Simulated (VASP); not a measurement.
# PbS: a run that fails (refit of a machine-learned force field)

PbS, Amm2 (no. 38), 16 atoms in the cell. PBEsol, machine-learned force field (refit); PAW potentials Pb, S (PBE set).

INCAR:
```
ML_LMLFF = T            
ML_MODE  = refit        
LWAVE    = F              # write WAVECAR
LCHARG   = F              # write CHGCAR
ML_AFILT2= 0.002        
ML_RCUT2 = 5.0          
ML_W1    = 0.1          
ML_MRB1  = 12           
ML_MRB2  = 8            
ML_IALGO_LINREG= 4            
ML_MCONF = 5             
```

KPOINTS:
```
k-points
0
Gamma
  1 1 1
```

POSCAR:
```
PbS
1.0
    8.1398560000      0.0000000000      0.0000000000
    0.0000000000      5.6898180000      5.5735990000
    0.0000000000     -5.6898180000      5.5735990000
Pb S
8 8
Direct
    0.0000000000      0.8237310000      0.8237310000
    0.5000000000      0.8237310000      0.8237310000
    0.2500000000      0.1373870000      0.1373870000
    0.7500000000      0.1373870000      0.1373870000
    0.0000000000      0.3391490000      0.6631120000
    0.5000000000      0.3391490000      0.6631120000
    0.0000000000      0.6631120000      0.3391490000
    0.5000000000      0.6631120000      0.3391490000
    0.2500000000      0.6372510000      0.6372510000
    0.7500000000      0.6372510000      0.6372510000
    0.0000000000      0.3108960000      0.3108960000
    0.5000000000      0.3108960000      0.3108960000
    0.2500000000      0.1178520000      0.7748220000
    0.7500000000      0.1178520000      0.7748220000
    0.2500000000      0.7748220000      0.1178520000
    0.7500000000      0.7748220000      0.1178520000
```

Commands:
```
cat potpaw_PBE.64/Pb/POTCAR potpaw_PBE.64/S/POTCAR > POTCAR
cp ../ML_AB.train ML_AB
mpirun -np 4 vasp_gam > vasp.out
```

VASP's last message:
```
ML_MCONF is smaller than the number of structures in the ML_AB file (298), please increase ML_MCONF
```

## What went wrong?

Cause: room for too few structures.

Changes that mend it:
```
- ML_MCONF = 5
```
